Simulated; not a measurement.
# BeSe (F-43m): notebook

One crystal, BeSe, is run at these levels: LDA, PBE, PBEsol, r2SCAN; tasks: band structure.

Everything below comes from runs of the program. Logs are shortened: lines on timing, memory, paths and dates and some standing lists are left out, and cuts for length are marked.

## Step 1: The crystal as given

It takes space group F-43m (No. 216, cubic). Conventional cell: a = 5.070 Å, b = 5.070 Å, c = 5.070 Å, α = 90.00°, β = 90.00°, γ = 90.00°. Se (site symmetry -43m) has 4 Be at 2.20 Å as nearest neighbours. Be (site symmetry -43m) is surrounded by 4 Se at 2.20 Å.

## Step 2: Band structure, LDA

Contents of input.yaml:

```yaml
crystal:
  lattice:
    - [0.0, 2.535, 2.535]
    - [2.535, 0.0, 2.535]
    - [2.535, 2.535, 0.0]
  atoms:
    - { symbol: Se, position: [0.75, 0.75, 0.75] }
    - { symbol: Be, position: [0.0, 0.0, 0.0] }
hamiltonian:
  xc: lda
  pseudopotentials: { kind: paw }
kpoints:
  mp_grid: { grid: [9, 9, 9] }
  band_path:
    path:
      - [[0.0, 0.0, 0.0], [0.5, 0.0, 0.5], [0.5, 0.25, 0.75], [0.375, 0.375, 0.75], [0.0, 0.0, 0.0], [0.5, 0.5, 0.5], [0.625, 0.25, 0.625], [0.5, 0.25, 0.75], [0.5, 0.5, 0.5], [0.375, 0.375, 0.75]]
      - [[0.625, 0.25, 0.625], [0.5, 0.0, 0.5]]
    npoints: 14
scf:
  occupations: { method: fermi_dirac, width: 0.05 }
  n_extra_bands: 6
output:
  forces: true
  stress: true
  eigenvalues: true
  fatbands: true
```

Potentials or basis: built-in PAW.

The run is started by

```bash
> dft run input.yaml --threads 2 --pin off --max-ram 5632MiB --backend cpu --events-out ev --progress --plain --runs-dir out
```

Log:

```text
Warning: RAYON_NUM_THREADS=2 ignored (pool sized by the plan → 2); use --threads N
scf.n_extra_bands = 6 over 9 filled bands (N_el = 18.0): the run solves 15 bands
Engine: dft, aarch64-unknown-linux-gnu
Pseudopotentials: kind: paw
Pseudopotential: Se, paw, valence charge 16, recommended cutoff 420 eV (normal), Se.paw
Pseudopotential: Be, paw, valence charge 2, recommended cutoff 420 eV (normal), Be.paw
Functional definition: SPW92
  exchange = slater_x
  correlation = pw_c
Crystal: 2 atoms, lattice volume = 32.581 Å³
Basis set: ecut = 420 eV, 609 PW (Γ)
Bands: 15, of which v1, the nominal top of the filled ones, is band 9 counted from 1 (8 counted from 0)
Symmetry: 24 space group operations
Space group: F-43m (ITA 216), of the structure as read, at distance tolerance 3.2e-5 Å
k-points: 35 of 729 (time reversal used)
Non-local potential: Se, projectors of the file, l = 0: 2, l = 1: 2, l = 2: 3, l = 3: 1
Non-local potential: Be, projectors of the file, l = 0: 2, l = 1: 2, l = 2: 1
PAW form: soft (Blöchl's): semilocal exchange-correlation on the pseudo side does not see the compensation charge
PAW frozen core: Se, regenerated for the run's functional, and the local potential with it (the file was generated under x = pbe(κ = 0.804, μ = 0.2195149727645171), c = pbe(β = 0.06672455060314922))
PAW frozen core: Be, regenerated for the run's functional, and the local potential with it (the file was generated under x = pbe(κ = 0.804, μ = 0.2195149727645171), c = pbe(β = 0.06672455060314922))
PAW one-centre angular grid: Se, 590 points (default); XC on 64 Gauss nodes
PAW one-centre angular grid: Be, 110 points (default); XC on 64 Gauss nodes
Initial density: superposition of atomic densities (neutral atoms: chi_scale 0, normalization atom), corrected by the library's trained network
Initial wavefunctions: pseudopotential atomic-orbital guess
Functional: x = slater, c = lda
SCF iter   1: F=—  HF=-5473.137071 eV  |F-HF|=—  |Δ(HF+E_count)|=         —  Δρ=4.62e-3  dr2=3.84e-3  ethr=1.77e-3  ⟨swp⟩=5.8  Hψ=3070  notcnv=0
preconditioner: auto → none  [insulator: Δε(μ)=2.494 eV  Ē_g=14.252 eV  σ=0.050 eV  W_gap=1.00  n_scr=8 (ndim 8)  ℏωp=18.4 eV  f_vac=0.008  D(μ)=0.00/eV (n_scr^D=0)  ε∞_Penn≈2.7]
SCF iter   2: F=—  HF=-5473.136058 eV  |F-HF|=—  |Δ(HF+E_count)|=   1.01e-3  Δρ=1.78e-3  dr2=4.52e-4  ethr=2.13e-5  ⟨swp⟩=1.0  Hψ=809  notcnv=0  defer=10
SCF iter   3: F=—  HF=-5473.135985 eV  |F-HF|=—  |Δ(HF+E_count)|=   7.24e-5  Δρ=7.29e-4  dr2=8.39e-5  ethr=2.51e-6  ⟨swp⟩=2.1  Hψ=774  notcnv=0  defer=10
SCF iter   4: F=—  HF=-5473.135962 eV  |F-HF|=—  |Δ(HF+E_count)|=   2.31e-5  Δρ=1.50e-4  dr2=3.13e-6  ethr=4.66e-7  ⟨swp⟩=2.9  Hψ=790  notcnv=0  defer=10
iter 5 did not close the SCF: its close was put off for the readings that it lacked (scf_convergence_deferred on its scf_iter line)
SCF iter   5: F=-5473.135962 eV  HF=-5473.135962 eV  |F-HF|=2.27e-8  |Δ(HF+E_count)|=   6.72e-8  Δρ=8.39e-6  dr2=2.32e-8  ethr=1.74e-8  ⟨swp⟩=2.0  Hψ=750  notcnv=0  defer=10
SCF iter   6: F=-5473.135962 eV  HF=-5473.135962 eV  |F-HF|=2.91e-10  |Δ(HF+E_count)|=   9.17e-9  Δρ=1.43e-6  dr2=4.08e-10  ethr=1.29e-10  ⟨swp⟩=4.9  Hψ=2278  notcnv=0
SCF 1 converged in 6 iterations: F = -5473.135962 eV  dr2 = 4.08e-10
NSCF: frozen V_eff on 142 k-points
SCF converged after 6 iterations
Free energy (F): -5473.135962 eV
Harris-Foulkes:  -5473.135962 eV  (|F-HF|=2.91e-10)
Internal energy: -5473.135962 eV  (E = F + TS)
E sigma→0 (E₀):  -5473.135962 eV
Fermi energy:    8.532657 eV
--- Per-component energies (eV) ---
  E_band       = -381.211317
  E_kinetic    = 141.277123
  E_local      = -2490.466330  (includes V_loc(G=0)·N_el)
  E_nonlocal   = -585.184943
  E_hartree    = 1230.218859
  E_xc         = -124.027305
  E_vxc        = -120.441395  (∫ρ·V_xc dr)
  E_paw        = -1881.485727  (= ΣΔE_a)
  E_vpaw       = 213.167570  (= ΣTr[D̂ρ^β])
  E_aug_tail   = -0.000595  (compensation charges beyond the density's cutoff)
  E_ewald      = -1765.714693
  E_core_change = 2.247649  (= ΣΔE_core)
  E_smearing   = -0.000000  (= −TS)
  E_closure    = 0.000000  (closes the sum)
  Σ components = -5473.135962   (vs F -5473.135962, Δ=0.00e0)
--- Forces (eV/Å), atoms counted from 1 ---
  atom   1  Se     0.00000000     0.00000000    -0.00000000
  atom   2  Be    -0.00000000     0.00000000     0.00000000
  max |Σ_I F_I| component: 3.62e-16 eV/Å
--- Stress (GPa, compression-positive) ---
        0.578379       0.000000      -0.000000
        0.000000       0.578379       0.000000
       -0.000000       0.000000       0.578379
  P = ⅓ Tr σ = 0.5784 GPa (5.784 kbar)
--- Band table (eV; the first three rows and the last of 35) ---
  k-point 0: bands = ["-39.6133", "-39.6133", "-39.6133", "-39.6058", "-39.6058", "-6.8168", "7.3089", "7.3089", "7.3089", "11.7946", "12.2592", "12.2592", "12.2592", "19.4169", "20.0707"]
  k-point 1: bands = ["-39.6132", "-39.6132", "-39.6132", "-39.6058", "-39.6058", "-6.6880", "6.1630", "7.1243", "7.1243", "11.8946", "12.5602", "12.5602", "13.3362", "19.1388", "19.1388"]
  k-point 2: bands = ["-39.6130", "-39.6129", "-39.6129", "-39.6058", "-39.6058", "-6.3276", "4.2080", "6.7373", "6.7373", "11.8449", "13.1001", "13.1001", "15.3466", "18.6050", "18.6050"]
  k-point 34: bands = ["-39.6126", "-39.6123", "-39.6113", "-39.6060", "-39.6053", "-4.8900", "2.6087", "3.3136", "4.0942", "13.0670", "13.9968", "14.7464", "16.4669", "19.7873", "21.6260"]
```

Wall time 2.9 s (2 threads of Arm Neoverse V1, shared host); peak memory 0.29 GiB.

What came out:

| Item | Value |
| --- | --- |
| Free energy | -5473.1360 eV |
| Pressure | 0.6 GPa |
| Band gap on the k mesh | 2.47 eV, indirect (least direct gap 4.49 eV) |
| Band gap along the path | 2.39 eV, indirect (least direct gap 4.49 eV) |

Levels at the corners of the path, in eV from the valence-band top:
| point | band 5 | band 6 | band 7 | band 8 | band 9 | band 10 | band 11 | band 12 | band 13 | band 14 |
| --- | --- | --- | --- | --- | --- | --- | --- | --- | --- | --- |
| Γ | -46.91 | -14.13 | 0.00 | 0.00 | 0.00 | 4.49 | 4.95 | 4.95 | 4.95 | 12.11 |
| X | -46.91 | -12.19 | -5.29 | -2.82 | -2.82 | 2.39 | 4.14 | 11.93 | 11.93 | 14.96 |
| W | -46.91 | -12.15 | -4.54 | -4.07 | -3.53 | 6.08 | 7.15 | 7.27 | 8.28 | 13.61 |
| K | -46.91 | -12.21 | -4.83 | -4.30 | -2.36 | 3.60 | 6.83 | 9.84 | 10.22 | 11.22 |
| Γ | -46.91 | -14.13 | 0.00 | 0.00 | 0.00 | 4.49 | 4.95 | 4.95 | 4.95 | 12.11 |
| L | -46.91 | -12.68 | -6.00 | -1.14 | -1.14 | 4.41 | 5.92 | 5.92 | 9.90 | 13.62 |
| U | -46.91 | -12.21 | -4.83 | -4.30 | -2.36 | 3.60 | 6.83 | 9.84 | 10.22 | 11.22 |
| W | -46.91 | -12.15 | -4.54 | -4.07 | -3.53 | 6.08 | 7.15 | 7.27 | 8.28 | 13.61 |
| L | -46.91 | -12.68 | -6.00 | -1.14 | -1.14 | 4.41 | 5.92 | 5.92 | 9.90 | 13.62 |
| K | -46.91 | -12.21 | -4.83 | -4.30 | -2.36 | 3.60 | 6.83 | 9.84 | 10.22 | 11.22 |
| U | -46.91 | -12.21 | -4.83 | -4.30 | -2.36 | 3.60 | 6.83 | 9.84 | 10.22 | 11.22 |
| X | -46.91 | -12.19 | -5.29 | -2.82 | -2.82 | 2.39 | 4.14 | 11.93 | 11.93 | 14.96 |

Caveat: the k mesh misses the band edges, so the gap on the mesh is wider than the one along the path; the PAW data sets come from PBE, with cores solved anew for the run's functional, which leaves a small shift of forces and pressure. Expect the measured gap to be larger: semilocal functionals such as LDA lack the derivative discontinuity.

## Step 3: Band structure, PBE

input.yaml, as its differences from that of step 2:

```diff
@@ -9,3 +9,3 @@
 hamiltonian:
-  xc: lda
+  xc: pbe
   pseudopotentials: { kind: paw }
@@ -25,2 +25,6 @@
   eigenvalues: true
-  fatbands: true
+  fatbands: false
+  write_density: true
+  write_potential: true
+  elf: true
+  volumetric_format: npy
```

Potentials or basis: built-in PAW.

The run is started by

```bash
> dft run input.yaml --threads 2 --pin off --max-ram 5632MiB --backend cpu --events-out ev --progress --plain --runs-dir out
```

It took 2.4 s on 2 threads of Arm Neoverse V1, shared host; peak memory 0.31 GiB.

The run converged. Its results:

```yaml
Free_energy: -5563.4038 eV
Pressure: 5.4 GPa
Band_gap_on_the_k_mesh: 2.62 eV, indirect (least direct gap 4.69 eV)
Band_gap_along_the_path: 2.54 eV, indirect (least direct gap 4.69 eV)
```

Levels at the corners of the path, in eV from the valence-band top:
```tsv
point	band 7	band 8	band 9	band 10	band 11	band 12
Γ	0.00	0.00	0.00	4.69	5.01	5.01
X	-5.30	-2.81	-2.81	2.54	4.19	12.08
W	-4.58	-4.04	-3.50	6.20	7.29	7.39
K	-4.86	-4.26	-2.35	3.72	6.91	9.94
Γ	0.00	0.00	0.00	4.69	5.01	5.01
L	-5.99	-1.14	-1.14	4.50	5.99	5.99
U	-4.86	-4.26	-2.35	3.72	6.91	9.94
W	-4.58	-4.04	-3.50	6.20	7.29	7.39
L	-5.99	-1.14	-1.14	4.50	5.99	5.99
K	-4.86	-4.26	-2.35	3.72	6.91	9.94
U	-4.86	-4.26	-2.35	3.72	6.91	9.94
X	-5.30	-2.81	-2.81	2.54	4.19	12.08
```

Caveat: the k mesh misses the band edges, so the gap on the mesh is wider than the one along the path. Expect the measured gap to be larger: semilocal functionals such as PBE lack the derivative discontinuity.

## Step 4: Band structure, PBEsol

input.yaml, as its differences from that of step 3:

```diff
@@ -9,3 +9,3 @@
 hamiltonian:
-  xc: pbe
+  xc: pbesol
   pseudopotentials: { kind: paw }
@@ -26,5 +26 @@
   fatbands: false
-  write_density: true
-  write_potential: true
-  elf: true
-  volumetric_format: npy
```

The run is started by

```bash
> dft run input.yaml --threads 2 --pin off --max-ram 5632MiB --backend cpu --events-out ev --progress --plain --runs-dir out
```

Wall time 2.9 s (2 threads of Arm Neoverse V1, shared host); peak memory 0.29 GiB.

The run converged. Its results:

```
Free energy             : -5516.1519 eV
Pressure                : 2.9 GPa
Band gap on the k mesh  : 2.47 eV, indirect (least direct gap 4.54 eV)
Band gap along the path : 2.39 eV, indirect (least direct gap 4.54 eV)
```

Levels at the corners of the path, in eV from the valence-band top:
```csv
point,band 6,band 7,band 8,band 9,band 10,band 11,band 12,band 13
Γ,-14.12,0.00,0.00,0.00,4.54,4.98,4.98,4.98
X,-12.16,-5.33,-2.83,-2.83,2.39,4.11,12.06,12.06
W,-12.11,-4.59,-4.08,-3.54,6.07,7.22,7.30,8.26
K,-12.17,-4.87,-4.31,-2.37,3.60,6.83,9.90,10.31
Γ,-14.12,0.00,0.00,0.00,4.54,4.98,4.98,4.98
L,-12.66,-6.03,-1.14,-1.14,4.42,5.93,5.93,9.93
U,-12.17,-4.87,-4.31,-2.37,3.60,6.83,9.90,10.31
W,-12.11,-4.59,-4.08,-3.54,6.07,7.22,7.30,8.26
L,-12.66,-6.03,-1.14,-1.14,4.42,5.93,5.93,9.93
K,-12.17,-4.87,-4.31,-2.37,3.60,6.83,9.90,10.31
U,-12.17,-4.87,-4.31,-2.37,3.60,6.83,9.90,10.31
X,-12.16,-5.33,-2.83,-2.83,2.39,4.11,12.06,12.06
```

Caveat: the k mesh misses the band edges, so the gap on the mesh is wider than the one along the path; the PAW data sets come from PBE, with cores solved anew for the run's functional, which leaves a small shift of forces and pressure.

## Step 5: Band structure, r2SCAN

input.yaml, as its differences from that of step 4:

```diff
@@ -9,3 +9,3 @@
 hamiltonian:
-  xc: pbesol
+  xc: r2scan
   pseudopotentials: { kind: paw }
```

The run is started by

```bash
> dft run input.yaml --threads 2 --pin off --max-ram 5632MiB --backend cpu --events-out ev --progress --plain --runs-dir out
```

Wall time 4.9 s (2 threads of Arm Neoverse V1, shared host); peak memory 0.38 GiB.

The run converged. Its results:

- Free energy: -5573.3148 eV
- Pressure: 4.8 GPa
- Band gap on the k mesh: 3.09 eV, indirect (least direct gap 5.47 eV)
- Band gap along the path: 3.01 eV, indirect (least direct gap 5.46 eV)

Levels at the corners of the path, in eV from the valence-band top:
```csv
point,band 6,band 7,band 8,band 9,band 10,band 11,band 12,band 13
Γ,-14.64,0.00,0.00,0.00,5.47,5.58,5.58,5.58
X,-12.57,-5.49,-2.89,-2.89,3.01,4.64,13.15,13.15
W,-12.53,-4.75,-4.14,-3.56,6.68,8.05,8.10,8.91
K,-12.59,-5.02,-4.36,-2.41,4.21,7.50,10.78,11.35
Γ,-14.64,0.00,0.00,0.00,5.47,5.58,5.58,5.58
L,-13.10,-6.17,-1.17,-1.17,5.10,6.55,6.55,10.94
U,-12.59,-5.02,-4.36,-2.41,4.21,7.50,10.78,11.35
W,-12.53,-4.75,-4.14,-3.56,6.68,8.05,8.10,8.91
L,-13.10,-6.17,-1.17,-1.17,5.10,6.55,6.55,10.94
K,-12.59,-5.02,-4.36,-2.41,4.21,7.50,10.78,11.35
U,-12.59,-5.02,-4.36,-2.41,4.21,7.50,10.78,11.35
X,-12.57,-5.49,-2.89,-2.89,3.01,4.64,13.15,13.15
```

Caveat: the k mesh misses the band edges, so the gap on the mesh is wider than the one along the path; the PAW data sets come from PBE, with cores solved anew for the run's functional, which leaves a small shift of forces and pressure.

## Step 6: The runs side by side

| level | cutoff (eV) | gap on the mesh (eV) | pressure (GPa) |
| --- | --- | --- | --- |
| LDA | 420 | 2.47 | 0.6 |
| PBE | 420 | 2.62 | 5.4 |
| PBEsol | 420 | 2.47 | 2.9 |
| r2SCAN | 500 | 3.09 | 4.8 |

Alike in all rows: task band structure; potentials or basis built-in PAW; no spin polarisation; cell as given; k mesh 9 × 9 × 9; smearing fermi-dirac 0.05 eV.

On the cell as given the gap runs from 2.39 eV (LDA) to 3.01 eV (r2SCAN). The pressure there spans 0.6 GPa (LDA) to 5.4 GPa (PBE); a positive pressure means that this level wants a larger cell, a negative one a smaller.

Caveats: the k mesh misses the band edges, so the gap on the mesh is wider than the one along the path; the PAW data sets come from PBE, with cores solved anew for the run's functional, which leaves a small shift of forces and pressure (some runs).

Absolute energies hang on the potentials; compare differences alone.
